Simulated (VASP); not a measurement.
Ag2F:

```
CELL_PARAMETERS angstrom
2.97735 0.00000 0.00000
-1.48867 2.57846 0.00000
0.00000 0.00000 5.68800
ATOMIC_POSITIONS crystal
Ag 0.33333 0.66667 0.69510
Ag 0.66667 0.33333 0.30490
F 0.00000 0.00000 0.00000
```

| Property | Result |
| --- | --- |
| Program | VASP 6.6.1 |
| Task | single point |
| Functional | PBE |
| Potentials or basis | VASP PAW PBE potentials, release 64 (Ag, F) |
| Cutoff | 520 eV |
| k mesh | 10 × 10 × 5 |
| Occupations | fermi-dirac, width 0.05 eV |
| Spin | no spin polarisation |

On this cell: pressure 5.8 GPa; largest force 0.259 eV/Å; band gap on the k mesh none (metal or under the smearing width).

The same run follows on a disturbed copy (atoms moved at random, drawn with an rms of 0.05 Å):

```xyz
3
Lattice="2.9773 0.0000 0.0000 -1.4887 2.5785 0.0000 0.0000 0.0000 5.6880" Properties=species:S:1:pos:R:3 pbc="T T T"
Ag   -0.0412    1.7145    3.9580
Ag    1.4864    0.8244    1.7319
F     0.0098   -0.0382   -0.0311
```

Task: What does the disturbed cell give?

Result: The energy (extrapolated to zero smearing) moves by +2.5 meV/atom; pressure 5.9 GPa; largest force 0.418 eV/Å; band gap on the k mesh none (metal or under the smearing width).

Forces in eV/Å, atoms in the order of the input:
```
Ag   0.079 -0.058 -0.406
Ag  -0.033  0.030  0.225
F   -0.046  0.027  0.182
```

Stress tensor (GPa, compression positive):
```
 5.26  0.06  0.04
 0.06  5.36 -0.06
 0.04 -0.06  7.15
```

Caveats: an odd number of electrons without spin polarisation forces a metal; a magnetic or distorted state may lie lower.

Cost: of two timed runs behind this (PBE single point; inputs of 3 atoms), the shorter took 24 s of wall time and the longer 1.8 min, on one MPI rank of Intel Xeon 6975P-C (Granite Rapids). Launch command: `mpirun -np 1 vasp_std > vasp.out`. The hosts were shared with other jobs.
